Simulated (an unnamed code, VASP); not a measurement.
Given: the input of a run of the unnamed code on HfS2.

input.yaml

```yaml
crystal:
  lattice:
    - [3.63966418, 0.0, 0.0]
    - [-1.81983209, 3.1520416411, 0.0]
    - [0.0, 0.0, 6.05556247]
  atoms:
    - { symbol: Hf, position: [0.0, 0.0, 0.0] }
    - { symbol: S, position: [0.3333333333, 0.6666666667, 0.23604795] }
    - { symbol: S, position: [0.6666666667, 0.3333333333, 0.76395205] }
hamiltonian:
  xc: pbe
  pseudopotentials: { kind: paw }
kpoints:
  mp_grid: { grid: [8, 8, 5] }
scf:
  occupations: { method: fermi_dirac, width: 0.05 }
output:
  forces: true
  stress: true
relax:
  f_tol: 0.01
  max_steps: 40
  cell: { stress_tol: 0.05 }
```

Potentials or basis: unnamed-code PAW.

Launch:

```sh
$ dft run input.yaml --threads 2 --pin off --max-ram 5632MiB --backend cpu --events-out ev --progress --plain --runs-dir out
```

Question: Set up the same calculation for VASP 6.6.1. Potentials there: VASP PAW PBE potentials, release 64 (Hf_pv, S).

Answer: As run (the cutoff follows the program's own potentials):

File INCAR:

```
  PREC = Accurate
  ENCUT = 600
  EDIFF = 1E-6
  ISMEAR = -1
  SIGMA = 0.05
  LREAL = False
  LASPH = True
  NELM = 80
  ALGO = Fast
  ISIF = 3
  LWAVE = False
  LCHARG = False
  GGA = PE
  IBRION = 2
  NSW = 60
  EDIFFG = -0.01
```

Contents of KPOINTS:

```
regular mesh
0
Gamma
  8 8 5
```

The input POSCAR:

```
HfS2
1.0
    3.6396641800      0.0000000000      0.0000000000
   -1.8198320900      3.1520416411      0.0000000000
    0.0000000000      0.0000000000      6.0555624700
Hf S
1 2
Direct
    0.0000000000      0.0000000000      0.0000000000
    0.3333333333      0.6666666667      0.2360479500
    0.6666666667      0.3333333333      0.7639520500
```

Potentials or basis: VASP PAW PBE potentials, release 64 (Hf_pv, S).

Run with:

```console
$ cat potpaw_PBE.64/Hf_pv/POTCAR potpaw_PBE.64/S/POTCAR > POTCAR
$ mpirun -np 1 vasp_std > vasp.out
```

Both were run:

|  | VASP | unnamed code | unnamed code less VASP |
| --- | --- | --- | --- |
| relaxed volume (Å³/atom) | 25.36 | 26.40 | +1.038 |
| relaxed cell length with the largest relative difference (Å) | 6.612 | 6.856 | +0.2442 |
| energy change over the relaxation (meV/atom) | -6 | -8 | -1.6 |

The two sets of potentials don't hold the same shells in valence.

Caveats: spin-orbit coupling is left out, which moves the levels of the heavy elements; this functional lacks dispersion, which binds the layers, so the pressure and a relaxed spacing across them are unreliable; an odd mesh through Γ misses points on the zone boundary, where band edges often lie (VASP); odd divisions of the mesh miss points on the zone boundary, where band edges often lie, so the gap on the mesh can be too wide (unnamed code); the plane-wave basis is chosen anew once the cell has moved, so the energies of steps on either side of that aren't comparable (unnamed code). Expect the measured gap to be larger: semilocal functionals such as PBE lack the derivative discontinuity.

How long it took:

|  | unnamed code | VASP |
| --- | --- | --- |
| wall time | 88 s | not given |
| run on | 2 threads | 1 core |
| processor | Intel Xeon at 2.5 GHz (Skylake/Cascade Lake) | Intel Xeon Platinum 8488C (Sapphire Rapids) |
| launch command | `dft run input.yaml --threads 2 --pin off --max-ram 5632MiB --backend cpu --events-out ev --progress --plain --runs-dir out` | `mpirun -np 1 vasp_std > vasp.out` |

Each time is that of a single run on a shared host, so it is rough. The unnamed code's time covers its whole relaxation, of 12 steps. The unnamed code was a development build.
